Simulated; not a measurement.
# SrMg2 (P-3m1): single point with PBEsol

Aim: the single point of SrMg2 with PBEsol.

Everything below comes from runs of the program. Logs are shortened: lines on timing, memory, paths and dates and some standing lists are left out, and cuts for length are marked.

## 1. Starting point

It takes space group P-3m1 (No. 164, trigonal). Conventional cell: a = 4.002 Å, b = 4.002 Å, c = 15.095 Å, α = 90.00°, β = 90.00°, γ = 120.00°. Sr (site symmetry 3m) has 3 Mg at 3.59 Å and 6 Sr at 4.00 Å as nearest neighbours. Mg (site symmetry 3m) has 6 Mg at 3.04 to 3.10 Å as nearest neighbours. Around Mg (site symmetry 3m) lie 3 Mg at 3.10 Å.

The cell comes from a database or a generator and needn't be the stable form of this composition.

## 2. Single point, PBEsol

Input file input.yaml:

```yaml
crystal:
  lattice:
    - [4.0015917163, 0.0, 0.0]
    - [-2.0007958582, 3.4654800819, 0.0]
    - [0.0, 0.0, 15.095023]
  atoms:
    - { symbol: Sr, position: [0.6666666667, 0.3333333333, 0.38425] }
    - { symbol: Sr, position: [0.3333333333, 0.6666666667, 0.61575] }
    - { symbol: Mg, position: [0.6666666667, 0.3333333333, 0.065573] }
    - { symbol: Mg, position: [0.3333333333, 0.6666666667, 0.20254] }
    - { symbol: Mg, position: [0.6666666667, 0.3333333333, 0.79746] }
    - { symbol: Mg, position: [0.3333333333, 0.6666666667, 0.934427] }
hamiltonian:
  xc: pbesol
  pseudopotentials: { kind: paw }
kpoints:
  mp_grid: { grid: [8, 8, 2] }
scf:
  occupations: { method: gaussian, width: 0.02 }
output:
  forces: true
  stress: true
  eigenvalues: true
  write_density: true
  write_potential: true
  elf: true
  volumetric_format: npy
```

Potentials or basis: built-in PAW.

Command:

```
dft run input.yaml --threads 2 --pin off --max-ram 5632MiB --backend cpu --events-out ev --progress --plain --runs-dir out
```

Standard output:

```text
Warning: RAYON_NUM_THREADS=2 ignored (pool sized by the plan → 2); use --threads N
Engine: dft, aarch64-unknown-linux-gnu
Pseudopotentials: kind: paw
Pseudopotential: Sr, paw, valence charge 10, recommended cutoff 420 eV (normal), Sr.paw
Pseudopotential: Mg, paw, valence charge 10, recommended cutoff 420 eV (normal), Mg.paw
Functional definition: PBEsol
  exchange = pbesol_x
  correlation = pbesol_c
Crystal: 6 atoms, lattice volume = 209.329 Å³
Basis set: ecut = 420 eV, 4119 PW (Γ), exchange–correlation on 54×54×216 points (8 copies of the dense FFT grid, shifted against one another)
Bands: 36, of which v1, the nominal top of the filled ones, is band 30 counted from 1 (29 counted from 0)
Symmetry: 12 space group operations
Space group: P-3m1 (ITA 164), of the structure as read, at distance tolerance 5.9e-5 Å
k-points: 20 of 128
Non-local potential: Sr, projectors of the file, l = 0: 3, l = 1: 2, l = 2: 2
Non-local potential: Mg, projectors of the file, l = 0: 3, l = 1: 2, l = 2: 1
PAW form: soft (Blöchl's): semilocal exchange-correlation on the pseudo side does not see the compensation charge
PAW frozen core: Sr, regenerated for the run's functional, and the local potential with it (the file was generated under x = pbe(κ = 0.804, μ = 0.2195149727645171), c = pbe(β = 0.06672455060314922))
PAW frozen core: Mg, regenerated for the run's functional, and the local potential with it (the file was generated under x = pbe(κ = 0.804, μ = 0.2195149727645171), c = pbe(β = 0.06672455060314922))
PAW one-centre angular grid: Sr, 110 points (default); XC on 64 Gauss nodes
PAW one-centre angular grid: Mg, 110 points (default); XC on 64 Gauss nodes
Initial density: superposition of atomic densities (neutral atoms: chi_scale 0, normalization atom), corrected by the library's trained network
Initial wavefunctions: pseudopotential atomic-orbital guess
Functional: x = pbesol(κ = 0.804, μ = 0.12345679012345678), c = pbesol(β = 0.046)
SCF iter   1: F=—  HF=-14631.496860 eV  |F-HF|=—  |Δ(HF+E_count)|=         —  Δρ=3.12e-3  dr2=4.40e-1  ethr=1.77e-3  ⟨swp⟩=10.3  Hψ=4031  notcnv=0
preconditioner: auto → Resta (q_TF=auto, 2.215 Å⁻¹)  ε∞=8.6  [insulator: Δε(μ)=0.069 eV  Ē_g=3.227 eV  σ=0.020 eV  W_gap=0.59  n_scr=52 (ndim 8)  ℏωp=8.9 eV  f_vac=0.000  D(μ)=5.56/eV (n_scr^D=40)  ε∞_Penn≈8.6]
SCF iter   2: F=—  HF=-14631.474984 eV  |F-HF|=—  |Δ(HF+E_count)|=   2.19e-2  Δρ=1.59e-3  dr2=1.00e-1  ethr=7.33e-4  ⟨swp⟩=2.5  Hψ=931  notcnv=0  defer=10
preconditioner: auto → Kerker (q_TF=auto, 2.215 Å⁻¹)  [metal: Δε(μ)=0.007 eV  Ē_g=3.157 eV  σ=0.020 eV  W_gap=0.18  n_scr=52 (ndim 8)  ℏωp=8.9 eV  f_vac=0.000  D(μ)=12.93/eV (n_scr^D=124)]
SCF iter   3: F=—  HF=-14631.471295 eV  |F-HF|=—  |Δ(HF+E_count)|=   3.69e-3  Δρ=1.10e-3  dr2=1.24e-2  ethr=1.67e-4  ⟨swp⟩=2.1  Hψ=818  notcnv=0  defer=29
SCF iter   4: F=—  HF=-14631.469694 eV  |F-HF|=—  |Δ(HF+E_count)|=   1.60e-3  Δρ=2.92e-4  dr2=5.52e-3  ethr=2.06e-5  ⟨swp⟩=2.9  Hψ=924  notcnv=0  defer=30
SCF iter   5: F=—  HF=-14631.469447 eV  |F-HF|=—  |Δ(HF+E_count)|=   2.46e-4  Δρ=6.98e-5  dr2=2.47e-5  ethr=9.20e-6  ⟨swp⟩=1.6  Hψ=707  notcnv=0  defer=30
SCF iter   6: F=—  HF=-14631.469557 eV  |F-HF|=—  |Δ(HF+E_count)|=   1.10e-4  Δρ=2.36e-5  dr2=6.68e-6  ethr=4.12e-8  ⟨swp⟩=2.0  Hψ=969  notcnv=0  defer=30
SCF iter   7: F=—  HF=-14631.469557 eV  |F-HF|=—  |Δ(HF+E_count)|=   5.90e-7  Δρ=7.82e-6  dr2=6.94e-7  ethr=1.11e-8  ⟨swp⟩=2.1  Hψ=811  notcnv=0  defer=30
SCF iter   8: F=-14631.469556 eV  HF=-14631.469556 eV  |F-HF|=1.58e-8  |Δ(HF+E_count)|=   8.20e-8  Δρ=2.38e-6  dr2=2.18e-8  ethr=1.67e-10  ⟨swp⟩=16.8  Hψ=6308  notcnv=0
SCF 1 converged in 8 iterations: F = -14631.469556 eV  dr2 = 2.18e-8
SCF converged after 8 iterations
Free energy (F): -14631.469556 eV
Harris-Foulkes:  -14631.469556 eV  (|F-HF|=1.58e-8)
Internal energy: -14631.467617 eV  (E = F + TS)
E sigma→0 (E₀):  -14631.468587 eV
Entropy (-TS):   -0.001940 eV (-0.323 meV/atom)
Fermi energy:    4.774600 eV
--- Per-component energies (eV) ---
  E_band       = -1730.208729
  E_kinetic    = 781.674474
  E_local      = -9257.286605  (includes V_loc(G=0)·N_el)
  E_nonlocal   = 795.135091
  E_hartree    = 3302.757556
  E_xc         = -449.808151
  E_vxc        = -460.951125  (∫ρ·V_xc dr)
  E_paw        = -6415.835028  (= ΣΔE_a)
  E_vpaw       = -194.301268  (= ΣTr[D̂ρ^β])
  E_aug_tail   = -0.000013  (compensation charges beyond the density's cutoff)
  E_ewald      = -3388.609085
  E_core_change = 0.504144  (= ΣΔE_core)
  E_smearing   = -0.001940  (= −TS)
  E_closure    = -0.000000  (closes the sum)
  Σ components = -14631.469556   (vs F -14631.469556, Δ=0.00e0)
--- Forces (eV/Å), atoms counted from 1 ---
  atom   1  Sr    -0.00000000     0.00000000    -0.11998037
  atom   2  Sr     0.00000000     0.00000000     0.11998037
  atom   3  Mg     0.00000000    -0.00000000     0.06359435
  atom   4  Mg    -0.00000000     0.00000000     0.06831525
  atom   5  Mg     0.00000000    -0.00000000    -0.06831525
  atom   6  Mg    -0.00000000     0.00000000    -0.06359435
  max |Σ_I F_I| component: 2.78e-17 eV/Å
--- Stress (GPa, compression-positive) ---
       -1.123978       0.000000      -0.000000
        0.000000      -1.123978       0.000000
        0.000000       0.000000       0.392035
  P = ⅓ Tr σ = -0.6186 GPa (-6.186 kbar)
--- Band table (eV; the first three rows and the last of 20) ---
  k-point 0: bands = ["-71.0774", "-71.0746", "-70.9852", "-70.9852", "-38.0246", "-38.0246", "-38.0235", "-38.0152", "-38.0152", "-38.0080", "-37.9334", "-37.9334", "-37.9334", "-37.9334", "-37.9142", "-37.9140", "-31.2930", "-31.2835", "-13.3830", "-13.2501", "-13.1905", "-13.1905", "-13.1763", "-13.1763", "-0.9124", "0.1814", "1.0140", "2.6056", "2.6999", "5.0145", "5.5917", "6.9833", "7.4278", "7.4278", "7.6191", "7.6191"]
  k-point 1: bands = ["-71.0774", "-71.0746", "-70.9852", "-70.9852", "-38.0246", "-38.0246", "-38.0235", "-38.0152", "-38.0152", "-38.0080", "-37.9334", "-37.9334", "-37.9334", "-37.9334", "-37.9142", "-37.9140", "-31.2930", "-31.2835", "-13.3830", "-13.2501", "-13.1905", "-13.1905", "-13.1763", "-13.1763", "-0.9036", "0.0948", "1.4623", "1.6806", "3.6279", "4.2959", "6.2944", "6.5480", "7.4276", "7.4276", "7.6190", "7.6190"]
  k-point 2: bands = ["-71.0773", "-71.0747", "-70.9852", "-70.9852", "-38.0251", "-38.0248", "-38.0239", "-38.0151", "-38.0147", "-38.0080", "-37.9335", "-37.9335", "-37.9334", "-37.9334", "-37.9141", "-37.9140", "-31.2893", "-31.2804", "-13.3728", "-13.2571", "-13.2261", "-13.2198", "-13.2018", "-13.1855", "-0.7182", "0.3739", "1.2538", "2.8464", "2.8756", "5.1789", "5.5908", "6.8751", "7.1523", "7.2465", "7.6616", "7.8463"]
  k-point 19: bands = ["-71.0761", "-71.0758", "-70.9851", "-70.9851", "-38.0277", "-38.0269", "-38.0265", "-38.0144", "-38.0104", "-38.0096", "-37.9342", "-37.9342", "-37.9339", "-37.9339", "-37.9140", "-37.9140", "-31.2634", "-31.2621", "-13.4391", "-13.4237", "-13.3602", "-13.3385", "-13.2640", "-13.2478", "2.4130", "2.9018", "3.4359", "3.8422", "4.3747", "4.4509", "4.7950", "4.9364", "4.9596", "5.0527", "5.6847", "5.7803"]
```

It took 3.7 s on 2 threads of Arm Neoverse V2, shared host; peak memory 0.47 GiB.

What came out:

| Quantity | Value |
| --- | --- |
| Free energy | -14631.4696 eV |
| Pressure | -0.6 GPa |
| Largest force | 0.120 eV/Å |
| Band gap on the k mesh | none (metal or under the smearing width) |

Forces on the atoms (eV/Å):
```
Sr   0.000  0.000 -0.120
Sr   0.000  0.000  0.120
Mg   0.000  0.000  0.064
Mg   0.000  0.000  0.068
Mg   0.000  0.000 -0.068
Mg   0.000  0.000 -0.064
```

Caveat: the PAW data sets come from PBE, with cores solved anew for the run's functional, which leaves a small shift of forces and pressure.
